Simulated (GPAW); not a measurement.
WS2 (Tungstenite):

```
W S
1.0
     3.18000    0.00000    0.00000
    -1.59000    2.75396    0.00000
     0.00000    0.00000   12.50000
W S
2 4
Direct
  0.66667 0.33333 0.75000
  0.33333 0.66667 0.25000
  0.66667 0.33333 0.37500
  0.33333 0.66667 0.87500
  0.66667 0.33333 0.12500
  0.33333 0.66667 0.62500
```

```yaml
Program: GPAW 26.7.0
Task: relaxation of cell and atoms
Functional: PBE
Potentials_or_basis: GPAW PAW data sets (gpaw-data 1.2.1)
Cutoff: 600 eV
Basis: pw
k_mesh: 5 × 5 × 2
Occupations: fermi-dirac, width 0.05 eV
Spin: no spin polarisation
```

At the start: pressure 2.3 GPa; volume 18.24 Å³/atom.

Task: Where does the relaxation end?

Result: Over 15 steps the energy falls by 13.4 meV/atom and the volume is 20.95 Å³/atom (+14.8 %); space group P6_3/mmc (No. 194, to 0.05 Å).

Step by step:
| step | energy change (eV) | largest force (eV/Å) | pressure (GPa) | volume (Å³) |
| --- | --- | --- | --- | --- |
| 1 | 0.0000 | 0.1463 | 2.28 | 109.47 |
| 2 | -0.0040 | 0.0642 | 1.76 | 109.67 |
| 3 | -0.0088 | 0.1102 | 0.59 | 110.22 |
| 4 | -0.0101 | 0.1337 | 0.38 | 110.43 |
| 5 | -0.0191 | 0.2102 | -0.69 | 111.97 |
| 6 | -0.0274 | 0.1898 | -1.22 | 113.58 |
| 7 | -0.0350 | 0.0745 | -1.18 | 115.23 |
| 8 | -0.0384 | 0.0238 | -0.82 | 115.85 |
| 9 | -0.0421 | 0.1106 | -0.33 | 116.23 |
| 10 | -0.0487 | 0.2026 | 0.37 | 116.82 |
| 11 | -0.0586 | 0.2432 | 1.00 | 117.93 |
| 12 | -0.0697 | 0.1742 | 1.08 | 119.84 |
| 13 | -0.0767 | 0.0527 | 0.56 | 122.19 |
| 14 | -0.0794 | 0.0055 | 0.13 | 124.22 |
| 15 | -0.0805 | 0.0109 | -0.02 | 125.71 |

Final structure:
```yaml
crystal:
  lattice:
    - [3.18739, 0.00000, 0.00000]
    - [-1.59370, 2.76036, 0.00000]
    - [0.00000, 0.00000, 14.28769]
  atoms:
    - { symbol: W, position: [0.66667, 0.33333, 0.75000] }
    - { symbol: W, position: [0.33333, 0.66667, 0.25000] }
    - { symbol: S, position: [0.66667, 0.33333, 0.36005] }
    - { symbol: S, position: [0.33333, 0.66667, 0.86004] }
    - { symbol: S, position: [0.66667, 0.33333, 0.13996] }
    - { symbol: S, position: [0.33333, 0.66667, 0.63995] }
```

Caveat: the k mesh is coarse (spacing up to 0.46 Å⁻¹), so the values aren't converged; the real-space grid changes only in steps as the cell moves; this functional lacks dispersion, which binds the layers, so the pressure and a relaxed spacing across them are unreliable.

Timing: the PBE cell relaxation behind this (6 atoms in its input) took 9.6 min of wall time on one thread of Arm Neoverse V1. The host was shared with other jobs, which can slow a run.
